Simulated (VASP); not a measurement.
# W: how does this run end? (band structure)

W, Fm-3m (no. 225), 1 atom in the cell. PBE; PAW potentials W_sv (PBE set).

INCAR:
```
SYSTEM = W
ALGO     = Normal         ! electronic algorithm
AMIX     = 2.0          
BMIX     = 1E-4         
EDIFF    = 1E-6           ! SCF threshold, eV
ENCUT    = 260            ! plane-wave cutoff, eV
GGA      = PE             ! functional
GGA_COMPAT= .False.      
IMIX     = 1            
ISMEAR   = 1              ! smearing method
LASPH    = .True.         ! aspherical terms in the spheres
LCHARG   = .False.        ! write CHGCAR
LMAXMIX  = 4              ! l up to which the mixer works
LREAL    = .False.        ! projectors in reciprocal space
LWAVE    = .False.        ! write WAVECAR
NBANDS   = 21             ! bands
NELM     = 70             ! most SCF steps
PREC     = Accurate       ! precision mode
SIGMA    = 0.1            ! smearing width, eV
```

KPOINTS:
```
Automatic mesh
0
Gamma
  13 13 13
  0 0 0
```

KPOINTS_OPT:
```
path GXWKGLUWLK,UX
12
line-mode
reciprocal
 0.0000000000  0.0000000000  0.0000000000  G
 0.5000000000  0.0000000000  0.5000000000  X

 0.5000000000  0.0000000000  0.5000000000  X
 0.5000000000  0.2500000000  0.7500000000  W

 0.5000000000  0.2500000000  0.7500000000  W
 0.3750000000  0.3750000000  0.7500000000  K

 0.3750000000  0.3750000000  0.7500000000  K
 0.0000000000  0.0000000000  0.0000000000  G

 0.0000000000  0.0000000000  0.0000000000  G
 0.5000000000  0.5000000000  0.5000000000  L

 0.5000000000  0.5000000000  0.5000000000  L
 0.6250000000  0.2500000000  0.6250000000  U

 0.6250000000  0.2500000000  0.6250000000  U
 0.5000000000  0.2500000000  0.7500000000  W

 0.5000000000  0.2500000000  0.7500000000  W
 0.5000000000  0.5000000000  0.5000000000  L

 0.5000000000  0.5000000000  0.5000000000  L
 0.3750000000  0.3750000000  0.7500000000  K

 0.6250000000  0.2500000000  0.6250000000  U
 0.5000000000  0.0000000000  0.5000000000  X
```

POSCAR:
```
W
1.0
    0.0000000000      2.0300000000      2.0300000000
    2.0300000000      0.0000000000      2.0300000000
    2.0300000000      2.0300000000      0.0000000000
W
1
Direct
    0.0000000000      0.0000000000      0.0000000000
```

Commands:
```
cat potpaw_PBE.64/W_sv/POTCAR > POTCAR
mpirun -np 1 vasp_std > vasp.out
```

## Answer

VASP stops with «ERROR FEXCP: supplied Exchange-correletion table is too small, maximal index : 4374».

Cause: mixing far too strong.

Changes that mend it:
```
- IMIX = 1
- AMIX = 2.0
- BMIX = 0.0001
```

The faulty run was also given a lower NELM, to keep it short.

Run times: 3 timed runs behind this (1 unconverged or failed) lasted 7.8 s to 8 min of wall time each, on one MPI rank of AMD EPYC 9R45 (Zen 5). Among them: PBE band structure, 9.9 s; PBE relaxation, 8 min. This isn't a like-for-like benchmark. The hosts were shared, so the times are rough.
